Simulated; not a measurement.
# MnNi3 and the effect of the pressure

The cell as given:

It takes space group Pm-3m (No. 221, cubic). The conventional cell has a = 3.593 Å, b = 3.593 Å, c = 3.593 Å, α = 90.00°, β = 90.00°, γ = 90.00°. Around Ni (site symmetry 4/mmm) lie 8 Ni at 2.54 Å and 4 Mn at 2.54 Å. Mn (site symmetry m-3m) has 12 Ni at 2.54 Å as nearest neighbours.

Kept alike: task relaxation of cell and atoms; functional PBEsol; k mesh 7 × 7 × 7; occupations fermi-dirac, width 0.05 eV; collinear spin, ferromagnetic start. Program: an electronic-structure code, all-electron LAPW, scalar-relativistic. The mesh is that of the run's cell of 4 atoms. No spin-orbit coupling.

```csv
"pressure, P (GPa)",volume (Å³/atom),largest site moment (μB)
0,10.751,3.02
5,10.509,2.95
10,10.297,2.89
20,9.932,2.79
```

The relaxations keep at least the cell's symmetry (Pm-3m). For a metal such a mesh leaves the last digits unconverged. Runs of this series that gave no sound value for these columns are left out. The runs follow the start's structure, whether or not it is the stable one at these pressures. P is the pressure aimed at, which the runs meet within some hundredths to tenths of a GPa. The runs hold the magnetic state that their start led to, which needn't be the lowest. Site moments count inside each atom's sphere or projector.

The volume falls from 10.751 to 9.932 Å³/atom between 0 and 20 GPa. The volume falls ever more slowly, since the solid stiffens under load. At the pressures aimed at, which the runs meet within some tenths of a GPa, the step from 0 to 5 GPa gives a mean bulk modulus near 220 GPa, the last step 277 GPa. The largest site moment falls from 3.02 to 2.79 μB between 0 and 20 GPa.

Time and hardware: 4 timed runs behind this (PBEsol cell relaxation; inputs of 4 atoms) took 45 to 52 s of wall time each, on 4 threads of Arm Neoverse V2. Launch command: `dft run input.yaml --threads 4 --pin off --max-ram 12288MiB --backend cpu --events-out ev --progress --plain --runs-dir out`. The hosts were shared, and the program was a development build.
